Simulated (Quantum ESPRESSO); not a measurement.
CrB2: equation of state with LDA

CrB2:

```xyz
3
Lattice="2.9700 0.0000 0.0000 -1.4850 2.5721 0.0000 0.0000 0.0000 3.0700" Properties=species:S:1:pos:R:3 pbc="T T T"
Cr    0.0000    0.0000    0.0000
B     1.4850    0.8574    1.5350
B     0.0000    1.7147    1.5350
```

```
Program                     : Quantum ESPRESSO 7.5
Task                        : equation of state
Functional                  : LDA
Potentials or basis         : PseudoDojo 0.4.1 SR LDA standard
Cutoff                      : 1279 eV
Density cutoff              : 5116 eV
k mesh                      : 10 × 10 × 9
Occupations                 : fermi-dirac, width 0.05 eV
Spin                        : collinear spin, ferromagnetic start
Starting moments            : [3.0, 0.0, 0.0] μB
Form of the LDA correlation : PW92
Mixing beta                 : 0.3
Most SCF iterations         : 120
SCF threshold               : 6e-10 Ry
```

The equilibrium volume is 7.25 Å³/atom (rough: see the caveat) and the bulk modulus at fixed shape and positions is 268 GPa (rough).

Energy against volume, from the lowest point:
```
volume (Å³/atom)  energy (meV/atom)
           7.348               0.00
           7.505               6.05
           7.661              17.07
           7.817              32.49
           7.974              51.95
           8.130              75.23
           8.286             101.87
```

All runs of the series together: 17 min on 1 thread of Arm Neoverse V1, with other jobs on the host.

Caveat: the minimum lies near or beyond the end of the volumes run; the cell was scaled at fixed shape and fractional positions, which overstates the stiffness of a crystal with free parameters, most of all of layers and chains.
